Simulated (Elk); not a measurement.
**AgRh: band structure with PBEsol**

Crystal: AgRh.

```
Ag Rh
1.0
     2.77759    0.00000    0.00000
    -1.38879    2.40546    0.00000
     0.00000    0.00000    4.80860
Ag Rh
1 1
Cartesian
  0.0000 0.0000 2.4043
  1.3888 0.8018 0.0000
```

The cell comes from a database or a generator and needn't be the stable form of this composition.

| Item | Value |
| --- | --- |
| Program | Elk 11.2.3 (patched build) |
| Task | band structure |
| Functional | PBEsol |
| Potentials or basis | APW+lo |
| rgkmax | 8 |
| k mesh | 11 × 11 × 6 |
| Occupations | fermi-dirac, width 0.05 eV |
| Spin | no spin polarisation |
| Band path | G-M-K-G-A-L-H-A |
| tasks | [0, 21] |
| Muffin-tin radii | Rh 2.46, Ag 2.46 bohr |
| gmaxvr | 14 |
| lmaxapw | 10 |
| lmaxo | 10 |
| nrmtscf | 1.5 |
| nempty | 8 |
| epspot | 1e-06 |
| epsengy | 1e-05 |
| maxscl | 120 |
| tforce | yes |

- Band gap along the path: none (metal or under the smearing width)
- Density of states at the Fermi level: 3.03 states/eV per cell

Levels at the corners of the path, in eV from the Fermi level:
| point | band 14 | band 15 | band 16 | band 17 | band 18 | band 19 | band 20 | band 21 | band 22 | band 23 |
| --- | --- | --- | --- | --- | --- | --- | --- | --- | --- | --- |
| Γ | -3.01 | -3.01 | -1.80 | -1.80 | 0.11 | 0.13 | 0.13 | 5.31 | 17.67 | 18.22 |
| M | -2.66 | -2.11 | -1.62 | -0.08 | 1.12 | 1.83 | 3.98 | 8.42 | 8.66 | 11.70 |
| K | -2.21 | -1.87 | -1.30 | -0.92 | -0.53 | 5.20 | 5.39 | 5.61 | 11.42 | 11.86 |
| Γ | -3.01 | -3.01 | -1.80 | -1.80 | 0.11 | 0.13 | 0.13 | 5.31 | 17.67 | 18.22 |
| A | -3.10 | -3.10 | -2.48 | -1.59 | -1.59 | 0.11 | 0.11 | 11.60 | 12.57 | 17.96 |
| L | -2.11 | -1.70 | -0.58 | -0.17 | 1.13 | 1.67 | 2.43 | 6.46 | 7.87 | 14.98 |
| H | -2.18 | -1.96 | -1.73 | -1.14 | 0.03 | 5.45 | 6.93 | 7.19 | 7.89 | 8.45 |
| A | -3.10 | -3.10 | -2.48 | -1.59 | -1.59 | 0.11 | 0.11 | 11.60 | 12.57 | 17.96 |

Run time: 50 s on 2 threads of AMD EPYC 7R13 Processor (Zen 3), with other jobs on the host, peak memory 0.13 GiB.
